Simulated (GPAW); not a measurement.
# SnS2 (Berndtite-2T) (P-3m1) in GPAW: a series of runs, part 2 of 3

GPAW 26.7.0.

## 3. Relaxation of cell and atoms, M06-L

The input, run.py:

```python
from ase.filters import FrechetCellFilter
from ase.io import read, write
from ase.optimize import BFGS
from gpaw import GPAW, PW

atoms = read('SnS2.cif')

calc = GPAW(mode=PW(600),
            xc='M06-L',
            kpts={'size': (6, 6, 3), 'gamma': True},
            occupations={'name': 'fermi-dirac', 'width': 0.05},
            nbands=24,
            convergence={'density': 1e-06, 'energy': 1e-06, 'eigenstates': 1e-10},
            maxiter=150,
            txt='gpaw.txt')
atoms.calc = calc
opt = BFGS(FrechetCellFilter(atoms), trajectory='relax.traj', logfile='-')
done = opt.run(fmax=0.02, steps=60)
calc.write('gs.gpw')
write('result.traj', atoms)
print('Converged:', done)
print('Cell:', atoms.cell.cellpar().round(4))
print('Volume:', round(atoms.get_volume(), 4))
print(atoms.get_scaled_positions().round(5))
```

The input, SnS2.cif:

```cif
data_SnS2
_cell_length_a 3.63900000
_cell_length_b 3.63900000
_cell_length_c 5.86800000
_cell_angle_alpha 90.00000000
_cell_angle_beta 90.00000000
_cell_angle_gamma 120.00000000
_space_group_name_H-M_alt 'P-3m1'
_space_group_name_Hall '-P 3 2"'
_space_group_IT_number 164
loop_
_space_group_symop_operation_xyz
'x,y,z'
'-x,-y,-z'
'-y,x-y,z'
'y,-x+y,-z'
'-x+y,-x,z'
'x-y,x,-z'
'y,x,-z'
'-y,-x,z'
'x-y,-y,-z'
'-x+y,y,z'
'-x,-x+y,-z'
'x,x-y,z'
loop_
_atom_site_label
_atom_site_type_symbol
_atom_site_symmetry_multiplicity
_atom_site_Wyckoff_symbol
_atom_site_fract_x
_atom_site_fract_y
_atom_site_fract_z
_atom_site_occupancy
Sn1 Sn 1 a 0.0000000000 0.0000000000 0.0000000000 1
S1 S 2 d 0.6666666667 0.3333333333 0.7500000000 1
```

Potentials or basis: GPAW PAW data sets (gpaw-data 1.2.1), pw.

Command:

```console
$ OMP_NUM_THREADS=1 python run.py
```

gpaw.txt:

```text
__  _  _
 | _ |_)|_||  |
 |__||  | ||/\| - 26.7.0

Input parameters:
  mode=PW(ecut=600.0),
  convergence={'density': 1e-06, 'energy': 1e-06, 'eigenstates': 1e-10},
  kpts=MonkhorstPack(size=(6, 6, 3), gamma=True),
  maxiter=150,
  nbands=24,
  occupations=Occupations(name='fermi-dirac', width=0.05),
  xc=XC(name='M06-L')

Diagonalizing LCAO Hamiltonian
Converting LCAO to pw mode

            S

         S

       Sn

Atoms  # Å, Bohr magnetons
|   | symbol |         x |        y |        z |    initial magnetic moments |
|---|--------|-----------|----------|----------|-----------------------------|
| 0 |     Sn |  0.000000 | 0.000000 | 0.000000 | ( 0.0000,  0.0000,  0.0000) |
| 1 |      S |  1.819500 | 1.050489 | 4.401000 | ( 0.0000,  0.0000,  0.0000) |
| 2 |      S | -0.000000 | 2.100978 | 1.467000 | ( 0.0000,  0.0000,  0.0000) |

Unit cell  # Å
| periodic |         x |        y |        z |  lengths |     angles |
|----------|-----------|----------|----------|----------|------------|
|      yes |  3.639000 | 0.000000 | 0.000000 | 3.639000 |  90.000000 |
|      yes | -1.819500 | 3.151466 | 0.000000 | 3.639000 |  90.000000 |
|      yes |  0.000000 | 0.000000 | 5.868000 | 5.868000 | 120.000000 |
[... 219 lines left out ...]
Gap: 1.838 eV
Transition (v -> c):
  (s=0, k=0, n=12, [0.00, 0.00, 0.00]) -> (s=0, k=16, n=13, [0.50, 0.50, 0.33])
Direct/indirect transitions are different
Direct gap: 2.442 eV
Transition at: (s=0, k=15, n=12, [0.50, 0.50, 0.00])

Stress tensor  # eV/Ang^3
|         x |         y |        z |
|-----------|-----------|----------|
| -0.004356 |  0.000000 | 0.000000 |
|  0.000000 | -0.004356 | 0.000000 |
|  0.000000 |  0.000000 | 0.001699 |

Forces  # eV/Ang
|        x |        y |        z |
|----------|----------|----------|
| -0.00000 |  0.00000 |  0.00000 |  # Sn   0
|  0.00000 |  0.00000 |  0.14489 |  # S    1
| -0.00000 | -0.00000 | -0.14489 |  # S    2
[... 247 lines left out ...]
Gap: 1.837 eV
Transition (v -> c):
  (s=0, k=0, n=12, [0.00, 0.00, 0.00]) -> (s=0, k=16, n=13, [0.50, 0.50, 0.33])
Direct/indirect transitions are different
Direct gap: 2.443 eV
Transition at: (s=0, k=15, n=12, [0.50, 0.50, 0.00])

Stress tensor  # eV/Ang^3
|         x |         y |        z |
|-----------|-----------|----------|
| -0.004230 |  0.000000 | 0.000000 |
|  0.000000 | -0.004230 | 0.000000 |
|  0.000000 |  0.000000 | 0.000958 |

Forces  # eV/Ang
|        x |       y |        z |
|----------|---------|----------|
|  0.00000 | 0.00000 |  0.00000 |  # Sn   0
|  0.00000 | 0.00000 |  0.12300 |  # S    1
| -0.00000 | 0.00000 | -0.12300 |  # S    2
[... 777 lines left out ...]
Gap: 1.812 eV
Transition (v -> c):
  (s=0, k=0, n=12, [0.00, 0.00, 0.00]) -> (s=0, k=16, n=13, [0.50, 0.50, 0.33])
Direct/indirect transitions are different
Direct gap: 2.428 eV
Transition at: (s=0, k=15, n=12, [0.50, 0.50, 0.00])

Stress tensor  # eV/Ang^3
|        x |         y |         z |
|----------|-----------|-----------|
| 0.000426 | -0.000000 |  0.000000 |
| 0.000000 |  0.000426 | -0.000000 |
| 0.000000 | -0.000000 | -0.001842 |

Forces  # eV/Ang
|        x |       y |        z |
|----------|---------|----------|
|  0.00000 | 0.00000 |  0.00000 |  # Sn   0
| -0.00000 | 0.00000 |  0.00074 |  # S    1
|  0.00000 | 0.00000 | -0.00074 |  # S    2
[... 569 lines left out ...]
|  8 |  σ   | -1, 0, 0,  1, 1, 0,  0, 0, 1 |
[... 135 lines left out ...]
SCF iterations
|iter     | |      energy | eigst |  dens |
|---------|-|-------------|-------|-------|
|iter:   1| |-366615.985570 | +6.08 |       |
|iter:   2| | -127.913295 | +2.94 | -0.10 |
|iter:   3| |  -23.714346 | +0.98 | -0.67 |
|iter:   4| |  -34.723111 | -0.35 | -1.06 |
|iter:   5| |  -33.299387 | -1.79 | -1.13 |
|iter:   6| |  -32.873095 | -2.26 | -1.39 |
|iter:   7| |  -32.852631 | -3.41 | -1.50 |
|iter:   8| |  -32.636452 | -2.53 | -1.51 |
|iter:   9| |  -32.683764 | -3.31 | -1.59 |
|iter:  10| |  -32.584074 | -2.97 | -1.63 |
|iter:  11| |  -32.594108 | -3.72 | -1.70 |
|iter:  12| |  -32.524154 | -2.43 | -1.74 |
|iter:  13| |  -32.551829 | -2.57 | -1.99 |
|iter:  14| |  -32.579384 | -2.76 | -2.35 |
|iter:  15| |  -32.581122 | -3.44 | -2.94 |
|iter:  16| |  -32.583041 | -3.54 | -3.22 |
|iter:  17| |  -32.583172 | -3.41 | -3.67 |
|iter:  18| |  -32.582255 | -4.74 | -3.96 |
[... 83 lines left out ...]
Atoms  # Å, Bohr magnetons
|   | symbol |         x |        y |         z |    initial magnetic moments |
|---|--------|-----------|----------|-----------|-----------------------------|
| 0 |     Sn | -0.000000 | 0.000000 | -0.000000 | ( 0.0000,  0.0000,  0.0000) |
| 1 |      S |  1.830670 | 1.056938 |  4.450289 | ( 0.0000,  0.0000,  0.0000) |
| 2 |      S | -0.000000 | 2.113876 |  1.452651 | ( 0.0000,  0.0000,  0.0000) |

Unit cell  # Å
| periodic |         x |        y |         z |  lengths |     angles |
|----------|-----------|----------|-----------|----------|------------|
|      yes |  3.661341 | 0.000000 | -0.000000 | 3.661341 |  90.000000 |
|      yes | -1.830670 | 3.170814 |  0.000000 | 3.661341 |  90.000000 |
|      yes | -0.000000 | 0.000000 |  5.902940 | 5.902940 | 120.000000 |

Number of symmetries: 12
Symmetry operations  # r_c * U_cc + t_c -> r_c
|    | kind |            matrix            |
|----|------|------------------------------|
|  0 |  σ   |  1, 1, 0,  0,-1, 0,  0, 0, 1 |
|  1 |  S6  |  1, 1, 0, -1, 0, 0,  0, 0,-1 |
|  2 |  E   |  1, 0, 0,  0, 1, 0,  0, 0, 1 |
|  3 |  C2  |  1, 0, 0, -1,-1, 0,  0, 0,-1 |
|  4 |  C2  |  0, 1, 0,  1, 0, 0,  0, 0,-1 |
|  5 |  C3  |  0, 1, 0, -1,-1, 0,  0, 0, 1 |
|  6 |  S6  |  0,-1, 0,  1, 1, 0,  0, 0,-1 |
|  7 |  σ   |  0,-1, 0, -1, 0, 0,  0, 0, 1 |
|  8 |  σ   | -1, 0, 0,  1, 1, 0,  0, 0, 1 |
[... 210 lines left out ...]
Gap: 1.838 eV
Transition (v -> c):
  (s=0, k=0, n=12, [0.00, 0.00, 0.00]) -> (s=0, k=16, n=13, [0.50, 0.50, 0.33])
Direct/indirect transitions are different
Direct gap: 2.423 eV
Transition at: (s=0, k=15, n=12, [0.50, 0.50, 0.00])

Stress tensor  # eV/Ang^3
|        x |         y |        z |
|----------|-----------|----------|
| 0.000865 | -0.000000 | 0.000000 |
| 0.000000 |  0.000865 | 0.000000 |
| 0.000000 |  0.000000 | 0.000745 |

Forces  # eV/Ang
|        x |        y |        z |
|----------|----------|----------|
|  0.00000 | -0.00000 |  0.00000 |  # Sn   0
| -0.00000 | -0.00000 |  0.03651 |  # S    1
|  0.00000 | -0.00000 | -0.03651 |  # S    2
[... 9 lines left out ...]
Atoms  # Å, Bohr magnetons
|   | symbol |         x |        y |         z |    initial magnetic moments |
|---|--------|-----------|----------|-----------|-----------------------------|
| 0 |     Sn | -0.000000 | 0.000000 | -0.000000 | ( 0.0000,  0.0000,  0.0000) |
| 1 |      S |  1.829967 | 1.056532 |  4.463917 | ( 0.0000,  0.0000,  0.0000) |
| 2 |      S | -0.000000 | 2.113064 |  1.452440 | ( 0.0000,  0.0000,  0.0000) |

Unit cell  # Å
| periodic |         x |        y |         z |  lengths |     angles |
|----------|-----------|----------|-----------|----------|------------|
|      yes |  3.659934 | 0.000000 | -0.000000 | 3.659934 |  90.000000 |
|      yes | -1.829967 | 3.169596 | -0.000000 | 3.659934 |  90.000000 |
|      yes | -0.000000 | 0.000000 |  5.916357 | 5.916357 | 120.000000 |

Number of symmetries: 12
Symmetry operations  # r_c * U_cc + t_c -> r_c
|    | kind |            matrix            |
|----|------|------------------------------|
|  0 |  σ   |  1, 1, 0,  0,-1, 0,  0, 0, 1 |
|  1 |  S6  |  1, 1, 0, -1, 0, 0,  0, 0,-1 |
|  2 |  E   |  1, 0, 0,  0, 1, 0,  0, 0, 1 |
|  3 |  C2  |  1, 0, 0, -1,-1, 0,  0, 0,-1 |
|  4 |  C2  |  0, 1, 0,  1, 0, 0,  0, 0,-1 |
|  5 |  C3  |  0, 1, 0, -1,-1, 0,  0, 0, 1 |
|  6 |  S6  |  0,-1, 0,  1, 1, 0,  0, 0,-1 |
|  7 |  σ   |  0,-1, 0, -1, 0, 0,  0, 0, 1 |
|  8 |  σ   | -1, 0, 0,  1, 1, 0,  0, 0, 1 |
[... 208 lines left out ...]
Gap: 1.856 eV
Transition (v -> c):
  (s=0, k=0, n=12, [0.00, 0.00, 0.00]) -> (s=0, k=16, n=13, [0.50, 0.50, 0.33])
Direct/indirect transitions are different
Direct gap: 2.424 eV
Transition at: (s=0, k=15, n=12, [0.50, 0.50, 0.00])

Stress tensor  # eV/Ang^3
|         x |        y |        z |
|-----------|----------|----------|
|  0.000438 | 0.000000 | 0.000000 |
| -0.000000 | 0.000438 | 0.000000 |
|  0.000000 | 0.000000 | 0.000761 |

Forces  # eV/Ang
|        x |        y |        z |
|----------|----------|----------|
| -0.00000 |  0.00000 |  0.00000 |  # Sn   0
|  0.00000 | -0.00000 |  0.02281 |  # S    1
|  0.00000 |  0.00000 | -0.02281 |  # S    2
[... 264 lines left out ...]
Gap: 1.863 eV
Transition (v -> c):
  (s=0, k=0, n=12, [0.00, 0.00, 0.00]) -> (s=0, k=16, n=13, [0.50, 0.50, 0.33])
Direct/indirect transitions are different
Direct gap: 2.426 eV
Transition at: (s=0, k=15, n=12, [0.50, 0.50, 0.00])

Stress tensor  # eV/Ang^3
|        x |         y |        z |
|----------|-----------|----------|
| 0.000086 | -0.000000 | 0.000000 |
| 0.000000 |  0.000086 | 0.000000 |
| 0.000000 |  0.000000 | 0.000291 |

Forces  # eV/Ang
|        x |        y |        z |
|----------|----------|----------|
|  0.00000 |  0.00000 |  0.00000 |  # Sn   0
| -0.00000 | -0.00000 |  0.00589 |  # S    1
|  0.00000 | -0.00000 | -0.00589 |  # S    2

# Writing to gs.gpw (mode='')
```

Results:

```
Free energy                            : -32.5826 eV
Relaxed volume                         : 22.89 Å³/atom
Relaxed cell                           : a = 3.660 Å, b = 3.660 Å, c = 5.920 Å, α = 90.00°, β = 90.00°, γ = 120.00°
Space group after relaxing (to 0.05 Å) : P-3m1 (No. 164)
Energy gained by relaxing              : 2.1 meV/atom
Ionic steps                            : 11
Pressure after relaxing                : 0.0 GPa
Largest force after relaxing           : 0.006 eV/Å
Band gap on the k mesh                 : 1.86 eV, indirect (least direct gap 2.43 eV)
```

Forces on the atoms (eV/Å):
```
Sn   0.000  0.000  0.000
S    0.000  0.000  0.006
S    0.000  0.000 -0.006
```

The path:
| step | energy change (eV) | largest force (eV/Å) | pressure (GPa) | volume (Å³) |
| --- | --- | --- | --- | --- |
| 1 | 0.0000 | 0.1449 | 0.37 | 67.30 |
| 2 | -0.0009 | 0.1230 | 0.40 | 67.35 |
| 3 | -0.0045 | 0.0250 | 0.48 | 67.82 |
| 4 | -0.0048 | 0.0253 | 0.39 | 67.93 |
| 5 | -0.0055 | 0.0007 | 0.05 | 68.26 |
| 6 | -0.0056 | 0.0113 | -0.01 | 68.29 |
| 7 | -0.0057 | 0.0237 | -0.06 | 68.34 |
| 8 | -0.0058 | 0.0339 | -0.11 | 68.41 |
| 9 | -0.0061 | 0.0365 | -0.13 | 68.53 |
| 10 | -0.0063 | 0.0228 | -0.09 | 68.63 |
| 11 | -0.0064 | 0.0059 | -0.02 | 68.66 |

Final structure:
```
Sn S
1.0
     3.65951    0.00000    0.00000
    -1.82975    3.16923    0.00000
     0.00000    0.00000    5.92025
Sn S
1 2
Direct
  0.00000 0.00000 0.00000
  0.66667 0.33333 0.75486
  0.33333 0.66667 0.24514
```

Caveat: the real-space grid changes only in steps as the cell moves; the PAW data sets were made with another functional, which shifts forces and pressure a little; spin-orbit coupling is left out, which moves the levels of the heavy elements; an odd mesh through Γ misses points on the zone boundary, where band edges often lie. Zero-point motion and thermal expansion aren't in these numbers.

(Part 2 of 3 ends here.)
